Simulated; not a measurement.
The cell is COD entry 1510283, as deposited and not checked against the literature; nothing was relaxed.

RbTeAu: DFT, PBE, all-electron LAPW, scalar-relativistic.

```yaml
crystal:
  lattice:
    - [5.936, 0.0, 0.0]
    - [0.0, 5.078, 0.0]
    - [0.0, 0.0, 7.205]
  atoms:
    - { symbol: Rb, position: [0.25, 0.5, 0.7073] }
    - { symbol: Rb, position: [0.75, 0.5, 0.2927] }
    - { symbol: Te, position: [0.25, 0.0, 0.2965] }
    - { symbol: Te, position: [0.75, 0.0, 0.7035] }
    - { symbol: Au, position: [0.0, 0.0, 0.0] }
    - { symbol: Au, position: [0.5, 0.0, 0.0] }
kpoints:
  mp_grid: { grid: [6, 7, 5] }
  band_path:
    path:
      - [0.0, 0.0, 0.0]
      - [0.5, 0.0, 0.0]
      - [0.5, 0.5, 0.0]
      - [0.0, 0.5, 0.0]
      - [0.0, 0.0, 0.0]
      - [0.0, 0.0, 0.5]
      - [0.5, 0.0, 0.5]
      - [0.5, 0.5, 0.5]
      - [0.0, 0.5, 0.5]
    npoints: 8
scf:
  occupations: { method: fermi_dirac, width: 0.03 }
hamiltonian:
  xc: pbe
  pseudopotentials: { kind: all_electron, lapw: { basis_error: 0.0005 } }
output:
  forces: true
  stress: true
  eigenvalues: true
  populations: true
  dos: { projected: true, de: 0.2, e_range: [-14, 8] }
```

Output:

```
Rb: projections on atomic orbitals take those of the free atom 1s2 2s2 2p6 3s2 3p6 3d10 4s2 4p6 5s1, of charge +0.00 (hamiltonian.pseudopotentials.projection_atoms)
Te: projections on atomic orbitals take those of the free atom 1s2 2s2 2p6 3s2 3p6 3d10 4s2 4p6 4d10 5s2 5p4, of charge +0.00 (hamiltonian.pseudopotentials.projection_atoms)
Au: projections on atomic orbitals take those of the free atom 1s2 2s2 2p6 3s2 3p6 3d10 4s2 4p6 4d10 4f14 5s2 5p6 5d10 6s1, of charge +0.00 (hamiltonian.pseudopotentials.projection_atoms)
LAPW: plane waves up to 9.332 Å⁻¹, error target 5.0e-4 eV per atom; small_component_spin mean_spin; Rb in spheres of 1.311 Å, 27 of its electrons in bands, Dirac shells []; Te in spheres of 1.290 Å, 24 of its electrons in bands, Dirac shells []; Au in spheres of 1.311 Å, 43 of its electrons in bands, Dirac shells []
Engine: dft
Pseudopotentials: kind: all_electron
Pseudopotential: Rb, LAPW, valence charge 27, Koelling and Harmon's equation, gaussian nucleus
Pseudopotential: Te, LAPW, valence charge 24, Koelling and Harmon's equation, gaussian nucleus
Pseudopotential: Au, LAPW, valence charge 43, Koelling and Harmon's equation, gaussian nucleus
Functional definition: PBE
  parameter kappa = 0.804
  parameter beta = 0.06672455060314922
  exchange = pbe_x(kappa = kappa, mu = beta*pi^2/3)
  correlation = pbe_c(beta = beta)
Crystal: 6 atoms, lattice volume = 217.180 Å³
Basis set: ecut = 331.78221863197973 eV, 3003 PW (Γ), exchange–correlation at level 2
Bands: 113, of which v1, the nominal top of the filled ones, is band 94 counted from 1 (93 counted from 0)
Symmetry: 8 space group operations
Space group: Pmma (ITA 51), of the structure as read, at distance tolerance 6.0e-5 Å
k-points: 48 of 210
Non-local potential: Rb, projectors of the file, none
Non-local potential: Te, projectors of the file, none
Non-local potential: Au, projectors of the file, none
Initial density: superposition of atomic densities (chi_scale 0.1, normalization cell, long waves kept (reshape's long-wave potential 0.18 eV rms))
Initial wavefunctions: plane waves of lowest kinetic energy (no species holds an atomic orbital)
Functional: x = pbe(κ = 0.804, μ = 0.2195149727645171), c = pbe(β = 0.06672455060314922)
iter 1 solved again at ethr=7.89e-4 eV; its pass at ethr=1.00e-1 eV (dr2=1.48e0 eV) is discarded
SCF iter   1: F=—  HF=-1566468.569278 eV  |F-HF|=—  |Δ(HF+E_count)|=         —  Δρ=1.84e-2  dr2=1.49e0  ethr=7.89e-4  ⟨swp⟩=2.9  Hψ=32612  notcnv=0
preconditioner: auto → Resta (q_TF=auto, 2.663 Å⁻¹)  ε∞=3.4  [insulator: Δε(μ)=0.704 eV  Ē_g=11.250 eV  σ=0.030 eV  W_gap=1.00  n_scr=70 (ndim 8)  ℏωp=17.5 eV  f_vac=0.315  D(μ)=0.00/eV (n_scr^D=0)  ε∞_Penn≈3.4]
SCF iter   2: F=—  HF=-1566468.001424 eV  |F-HF|=—  |Δ(HF+E_count)|=   5.68e-1  Δρ=7.42e-3  dr2=4.54e-1  ethr=7.89e-4  ⟨swp⟩=3.0  Hψ=16969  notcnv=0
SCF iter   3: F=—  HF=-1566467.818194 eV  |F-HF|=—  |Δ(HF+E_count)|=   1.83e-1  Δρ=5.52e-3  dr2=1.75e-1  ethr=2.42e-4  ⟨swp⟩=2.5  Hψ=16206  notcnv=0
iter 4 solved again at ethr=7.70e-6 eV; its pass at ethr=9.30e-5 eV (dr2=1.45e-2 eV) is discarded
SCF iter   4: F=—  HF=-1566467.798470 eV  |F-HF|=—  |Δ(HF+E_count)|=         —  Δρ=1.60e-3  dr2=1.45e-2  ethr=7.70e-6  ⟨swp⟩=2.0  Hψ=27547  notcnv=0
the basis was enlarged: its passes take 1.5 MiB over the memory plan, 2 of 2 planned eigensolver slots
SCF iter   5: F=—  HF=-1566467.796373 eV  |F-HF|=—  |Δ(HF+E_count)|=   2.10e-3  Δρ=7.33e-4  dr2=1.86e-3  ethr=7.69e-6  ⟨swp⟩=3.0  Hψ=16475  notcnv=0
SCF iter   6: F=—  HF=-1566467.797847 eV  |F-HF|=—  |Δ(HF+E_count)|=   1.47e-3  Δρ=2.18e-4  dr2=1.90e-4  ethr=9.87e-7  ⟨swp⟩=3.0  Hψ=16321  notcnv=0
SCF iter   7: F=—  HF=-1566467.798084 eV  |F-HF|=—  |Δ(HF+E_count)|=   2.37e-4  Δρ=8.33e-5  dr2=3.06e-5  ethr=1.01e-7  ⟨swp⟩=3.0  Hψ=16086  notcnv=0
SCF iter   8: F=—  HF=-1566467.798110 eV  |F-HF|=—  |Δ(HF+E_count)|=   2.54e-5  Δρ=2.44e-5  dr2=2.54e-6  ethr=1.63e-8  ⟨swp⟩=3.0  Hψ=16053  notcnv=0
SCF iter   9: F=—  HF=-1566467.798113 eV  |F-HF|=—  |Δ(HF+E_count)|=   3.01e-6  Δρ=1.00e-5  dr2=5.95e-7  ethr=1.35e-9  ⟨swp⟩=3.0  Hψ=16265  notcnv=0
SCF iter  10: F=-1566467.798113 eV  HF=-1566467.798113 eV  |F-HF|=1.14e-8  |Δ(HF+E_count)|=   8.15e-7  Δρ=4.43e-6  dr2=8.76e-8  ethr=3.16e-10  ⟨swp⟩=3.0  Hψ=16068  notcnv=0
SCF 1 converged in 10 iterations: F = -1566467.798113 eV  dr2 = 8.76e-8
NSCF: frozen V_eff on 65 k-points
SCF converged after 10 iterations
Free energy (F): -1566467.798113 eV
Harris-Foulkes:  -1566467.798113 eV  (|F-HF|=1.14e-8)
Internal energy: -1566467.798113 eV  (E = F + TS)
E sigma→0 (E₀):  -1566467.798113 eV
Fermi energy:    9.349912 eV
--- Per-component energies (eV) ---
  E_band       = -16903.053504
  E_kinetic    = 1736368.138077
  E_xc         = -34903.383917
  E_electrostatic = -3267932.552274  (all electrons and nuclei)
  E_smearing   = -0.000000  (= −TS)
  E_closure    = 0.000000  (closes the sum)
  E_atoms      = -1566449.197671  (free atoms, spherical and without spin; not in F)
  Σ components = -1566467.798113   (vs F -1566467.798113, Δ=0.00e0)
  Basis errors (estimates in eV, not in F): energy 2.3e-4 per atom: plane waves 2.1e-4 (1.1e-4 summed), levels above the bands 4.4e-112, relativity 6.4e-8, radial functions 1.8e-5, core shells 2.9e-7; eigenvalues (radial functions only) 1.7e-5; not estimated: angular momenta, meshes, grids; target (lapw.basis_error) 5.0e-4; muffin-tin radii Rb 1.311 Å, Te 1.290 Å, Au 1.311 Å
--- Forces (eV/Å), atoms counted from 1 ---
  atom   1  Rb     0.00000000     0.00000000    -0.01521725
  atom   2  Rb     0.00000000     0.00000000     0.01521725
  atom   3  Te     0.00000000     0.00000000     0.55636276
  atom   4  Te     0.00000000     0.00000000    -0.55636276
  atom   5  Au    -0.00000000     0.00000000     0.00000000
  atom   6  Au     0.00000000     0.00000000     0.00000000
  max |Σ_I F_I| component: 1.48e-31 eV/Å
--- Stress (GPa, compression-positive) ---
        1.877552       0.000000       0.000000
        0.000000       1.061621       0.000000
        0.000000       0.000000       2.606428
  P = ⅓ Tr σ = 1.8485 GPa (18.485 kbar)
--- Band table (eV; the first three rows and the last of 48) ---
  k-point 0: bands = ["-313.4728", "-313.4728", "-313.4604", "-313.4604", "-313.4590", "-313.4590", "-313.4390", "-313.4390", "-313.4344", "-313.4344", "-284.0967", "-284.0967", "-210.9721", "-210.9721", "-210.9675", "-210.9675", "-210.9636", "-210.9636", "-149.9128", "-149.9128", "-100.0024", "-100.0024", "-99.9693", "-99.9693", "-99.8824", "-99.8824", "-96.1630", "-96.1605", "-90.1360", "-90.1360", "-90.1357", "-90.1357", "-90.1324", "-90.1324", "-90.1291", "-90.1291", "-90.1289", "-90.1289", "-69.2197", "-69.2196", "-69.2064", "-69.2063", "-69.2035", "-69.2033", "-69.1987", "-69.1986", "-69.1986", "-69.1985", "-69.1812", "-69.1810", "-69.1791", "-69.1790", "-47.8217", "-47.7850", "-47.5700", "-47.5153", "-47.5053", "-47.4984", "-27.3610", "-27.3539", "-27.3510", "-27.3497", "-27.2654", "-27.2654", "-27.2353", "-27.2353", "-27.2216", "-27.2194", "-18.1452", "-18.1290", "-2.5019", "-2.3480", "-2.3395", "-2.2488", "-2.2421", "-2.2139", "-2.1950", "-1.4268", "3.0699", "3.7753", "4.0929", "4.3772", "5.1309", "5.1593", "5.3336", "5.5849", "5.7611", "5.8156", "6.1375", "7.1463", "7.4619", "7.5239", "8.2080", "8.8986", "9.8009", "10.8142", "10.8240", "11.8697", "11.8995", "12.6112", "13.0054", "14.9217", "15.3226", "15.4462", "15.4588", "16.3222", "16.3381", "16.4650", "17.0316", "17.0674", "17.2594", "17.3525", "17.5212"]
  k-point 1: bands = ["-313.4728", "-313.4728", "-313.4604", "-313.4604", "-313.4590", "-313.4590", "-313.4390", "-313.4390", "-313.4344", "-313.4344", "-284.0967", "-284.0967", "-210.9721", "-210.9721", "-210.9675", "-210.9675", "-210.9636", "-210.9636", "-149.9128", "-149.9128", "-100.0024", "-100.0024", "-99.9693", "-99.9693", "-99.8824", "-99.8824", "-96.1630", "-96.1605", "-90.1360", "-90.1360", "-90.1357", "-90.1357", "-90.1324", "-90.1324", "-90.1291", "-90.1291", "-90.1289", "-90.1289", "-69.2197", "-69.2196", "-69.2064", "-69.2063", "-69.2035", "-69.2033", "-69.1987", "-69.1986", "-69.1986", "-69.1985", "-69.1812", "-69.1810", "-69.1791", "-69.1790", "-47.8217", "-47.7850", "-47.5700", "-47.5153", "-47.5053", "-47.4984", "-27.3605", "-27.3544", "-27.3511", "-27.3495", "-27.2655", "-27.2652", "-27.2354", "-27.2352", "-27.2215", "-27.2196", "-18.1447", "-18.1295", "-2.4888", "-2.3844", "-2.3332", "-2.2507", "-2.2119", "-2.2015", "-2.1734", "-1.4975", "3.1523", "3.8080", "4.1532", "4.3729", "5.1350", "5.1573", "5.3331", "5.5562", "5.7638", "5.8156", "6.1374", "6.8199", "7.1322", "7.5738", "8.4240", "8.7583", "9.9399", "11.1988", "11.3779", "11.9982", "12.1888", "12.6915", "13.1290", "14.0397", "14.8886", "14.9552", "15.2025", "15.6490", "16.0505", "16.4608", "16.5774", "16.7226", "17.6262", "17.6615", "18.0960"]
  k-point 2: bands = ["-313.4728", "-313.4728", "-313.4604", "-313.4604", "-313.4590", "-313.4590", "-313.4390", "-313.4390", "-313.4344", "-313.4344", "-284.0967", "-284.0967", "-210.9721", "-210.9721", "-210.9675", "-210.9675", "-210.9636", "-210.9636", "-149.9128", "-149.9128", "-100.0024", "-100.0024", "-99.9693", "-99.9693", "-99.8824", "-99.8824", "-96.1630", "-96.1605", "-90.1360", "-90.1360", "-90.1357", "-90.1357", "-90.1324", "-90.1324", "-90.1291", "-90.1291", "-90.1289", "-90.1289", "-69.2197", "-69.2196", "-69.2064", "-69.2063", "-69.2035", "-69.2033", "-69.1987", "-69.1986", "-69.1986", "-69.1985", "-69.1812", "-69.1810", "-69.1791", "-69.1790", "-47.8217", "-47.7850", "-47.5700", "-47.5153", "-47.5053", "-47.4984", "-27.3596", "-27.3553", "-27.3514", "-27.3493", "-27.2656", "-27.2652", "-27.2355", "-27.2351", "-27.2212", "-27.2199", "-18.1440", "-18.1302", "-2.4839", "-2.3958", "-2.3212", "-2.2534", "-2.2137", "-2.2090", "-2.0693", "-1.6347", "3.2754", "3.8647", "4.3036", "4.3659", "5.1418", "5.1620", "5.3321", "5.5270", "5.7695", "5.8155", "6.1374", "6.2755", "6.7726", "7.6751", "8.5317", "8.5932", "10.3902", "11.9001", "12.1289", "12.6516", "12.7509", "12.8202", "13.2562", "13.4589", "13.7221", "14.2599", "14.2738", "15.0567", "15.2797", "15.5492", "16.6360", "16.6674", "17.2502", "18.2613", "18.3141"]
  k-point 47: bands = ["-313.4728", "-313.4728", "-313.4604", "-313.4604", "-313.4590", "-313.4590", "-313.4390", "-313.4390", "-313.4344", "-313.4344", "-284.0967", "-284.0967", "-210.9721", "-210.9721", "-210.9675", "-210.9675", "-210.9636", "-210.9636", "-149.9128", "-149.9128", "-100.0024", "-100.0024", "-99.9693", "-99.9693", "-99.8824", "-99.8824", "-96.1618", "-96.1618", "-90.1360", "-90.1360", "-90.1357", "-90.1357", "-90.1324", "-90.1324", "-90.1291", "-90.1291", "-90.1289", "-90.1289", "-69.2197", "-69.2197", "-69.2063", "-69.2063", "-69.2034", "-69.2034", "-69.1987", "-69.1987", "-69.1986", "-69.1986", "-69.1811", "-69.1811", "-69.1790", "-69.1790", "-47.8021", "-47.8021", "-47.5441", "-47.5441", "-47.5019", "-47.5019", "-27.3577", "-27.3577", "-27.3501", "-27.3501", "-27.2654", "-27.2654", "-27.2353", "-27.2353", "-27.2204", "-27.2204", "-18.1355", "-18.1355", "-2.3891", "-2.3891", "-2.3200", "-2.3200", "-2.1927", "-2.1927", "-1.8945", "-1.8945", "3.9183", "3.9183", "4.6559", "4.6559", "4.7862", "4.7862", "5.3942", "5.3942", "5.4431", "5.4431", "5.9138", "5.9138", "7.6660", "7.6660", "7.9557", "7.9557", "10.8447", "10.8447", "10.9028", "10.9028", "14.1174", "14.1174", "14.1771", "14.1771", "15.3239", "15.3239", "15.6893", "15.6893", "16.4359", "16.4359", "16.5406", "16.5406", "17.1187", "17.1187", "18.3416"]
--- Löwdin populations: 6 sites ---
  site symbol       q [e]
     0     Rb     36.3342
     1     Rb     36.3342
     2     Te     52.6508
     3     Te     52.6508
     4     Au     78.8432
     5     Au     78.8432
  spilling = 0.001022 (of n_electrons = 336.000000)
```

populations.tsv:

```
# site	symbol	l	j	q
# orbitals = lowdin
# n_electrons = 336.000000
# spilling = 0.001022
# projection_atom_Rb: 1s2 2s2 2p6 3s2 3p6 3d10 4s2 4p6 5s1
# projection_atom_Te: 1s2 2s2 2p6 3s2 3p6 3d10 4s2 4p6 4d10 5s2 5p4
# projection_atom_Au: 1s2 2s2 2p6 3s2 3p6 3d10 4s2 4p6 4d10 4f14 5s2 5p6 5d10 6s1
0	Rb	0_1S	-	1.999999
0	Rb	0_2S	-	1.999973
0	Rb	0_3S	-	1.999479
0	Rb	0_4S	-	1.986501
0	Rb	0_5S	-	0.356636
0	Rb	1_2P	-	6.000000
0	Rb	1_3P	-	5.999982
0	Rb	1_4P	-	5.991643
0	Rb	2_3D	-	9.999998
1	Rb	0_1S	-	1.999999
1	Rb	0_2S	-	1.999973
1	Rb	0_3S	-	1.999479
1	Rb	0_4S	-	1.986501
1	Rb	0_5S	-	0.356636
1	Rb	1_2P	-	6.000000
1	Rb	1_3P	-	5.999982
1	Rb	1_4P	-	5.991643
1	Rb	2_3D	-	9.999998
2	Te	0_1S	-	2.000000
2	Te	0_2S	-	1.999978
2	Te	0_3S	-	1.999682
2	Te	0_4S	-	1.995949
2	Te	0_5S	-	1.852656
2	Te	1_2P	-	6.000000
2	Te	1_3P	-	5.999987
2	Te	1_4P	-	5.998743
2	Te	1_5P	-	4.804868
2	Te	2_3D	-	10.000000
2	Te	2_4D	-	9.998942
3	Te	0_1S	-	2.000000
3	Te	0_2S	-	1.999978
3	Te	0_3S	-	1.999682
3	Te	0_4S	-	1.995949
3	Te	0_5S	-	1.852656
3	Te	1_2P	-	6.000000
3	Te	1_3P	-	5.999987
3	Te	1_4P	-	5.998743
3	Te	1_5P	-	4.804868
3	Te	2_3D	-	10.000000
3	Te	2_4D	-	9.998942
4	Au	0_1S	-	2.000000
4	Au	0_2S	-	1.999992
4	Au	0_3S	-	1.999901
4	Au	0_4S	-	1.999041
4	Au	0_5S	-	1.987220
4	Au	0_6S	-	1.083371
4	Au	1_2P	-	6.000000
4	Au	1_3P	-	6.000000
4	Au	1_4P	-	5.999986
4	Au	1_5P	-	5.998625
4	Au	2_3D	-	10.000000
4	Au	2_4D	-	9.999994
4	Au	2_5D	-	9.775102
4	Au	3_4F	-	13.999996
5	Au	0_1S	-	2.000000
5	Au	0_2S	-	1.999992
5	Au	0_3S	-	1.999901
5	Au	0_4S	-	1.999041
5	Au	0_5S	-	1.987220
5	Au	0_6S	-	1.083371
5	Au	1_2P	-	6.000000
5	Au	1_3P	-	6.000000
5	Au	1_4P	-	5.999986
5	Au	1_5P	-	5.998625
5	Au	2_3D	-	10.000000
5	Au	2_4D	-	9.999994
5	Au	2_5D	-	9.775102
5	Au	3_4F	-	13.999996
```

Time and hardware: the run behind this (6 atoms in its input) took 11 min of wall time on 2 threads (processor not recorded). The program was a development build.
